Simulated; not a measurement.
Bulk crystal (FePt) after relaxation:

```cif
data_structure
_symmetry_space_group_name_H-M 'P4/mmm'
_symmetry_Int_Tables_number 123
_cell_length_a 2.6868
_cell_length_b 2.6868
_cell_length_c 3.7173
_cell_angle_alpha 90.000
_cell_angle_beta 90.000
_cell_angle_gamma 90.000
_cell_volume 26.83
loop_
_atom_site_label
_atom_site_type_symbol
_atom_site_symmetry_multiplicity
_atom_site_Wyckoff_symbol
_atom_site_fract_x
_atom_site_fract_y
_atom_site_fract_z
_atom_site_occupancy
Fe1 Fe 1 d 0.50000 0.50000 0.50000 1
Pt1 Pt 1 a 0.00000 0.00000 0.00000 1
```

Miller indices refer to the conventional cell of P4/mmm (No. 123), a = 2.687 Å, b = 2.687 Å, c = 3.717 Å, α = 90.00°, β = 90.00°, γ = 90.00°.

The (001) slab of 5 planes, 7.4 Å thick with 15 Å of vacuum as cut; outer planes Pt (top) and Pt (bottom).

The calculation used DFT PBEsol, scalar-relativistic, plane waves, PAW. Plane waves to 420 eV, a k mesh through Γ of 13×13×1 on the computed 5-atom cell and Gaussian smearing (0.10 eV); collinear spin from starting moments 0.41 3.17 0.41 3.17 0.41 μB. A dipole correction removes the field between periodic images along c.

The slab isn't stoichiometric (Fe2Pt3), so its surface energy depends on the chemical potentials; it is given with the excess atoms taken from the element's standard state, a limit at which the compound may itself be unstable, so the figure can be too low.

Results for the relaxed slab:

```
Surface energy with the excess atoms taken from the elements : 1.67 J/m²
Work function                                                : 5.25 eV
Sequence of site moments over 0.05 μB in size, bottom to top : Pt 0.35, Fe 2.93, Pt 0.39, Fe 2.93, Pt 0.35 μB
```

Relaxation lowers the energy by 0.080 J/m² a face; the largest move is 0.097 Å.

| plane (bottom to top) | atoms | spacing to next, bulk (Å) | relaxed (Å) | change (%) |
| --- | --- | --- | --- | --- |
| 1 | Pt | 1.859 | 1.753 | -5.7 |
| 2 | Fe | 1.859 | 1.867 | +0.5 |
| 3 | Pt | 1.859 | 1.867 | +0.5 |
| 4 | Fe | 1.859 | 1.753 | -5.7 |
| 5 | Pt |  |  |  |

Spin-orbit coupling is left out, which matters for the bands of heavy elements. Only parallel moments were tried here.

Run times: 6 of the runs behind this needed 1.6 s to 4.7 min of wall time each (median 33 s), on 1 to 4 threads of AMD EPYC 7R43 (Zen 3) or Arm Neoverse V1 (where recorded). Of these: PBEsol cell relaxation (2 atoms), 51 s on 2 threads; PBEsol single point (2 runs, 2 to 5 atoms), 16 s to 1.9 min each on one thread; PBEsol relaxation (5 atoms), 4.7 min on one thread. Launch command of the longest: `dft run input.yaml --threads 1 --pin off --max-ram 2560MiB --backend cpu --events-out ev --progress --plain --runs-dir out`. This isn't a like-for-like benchmark. Some hosts were shared, and the program was a development build.
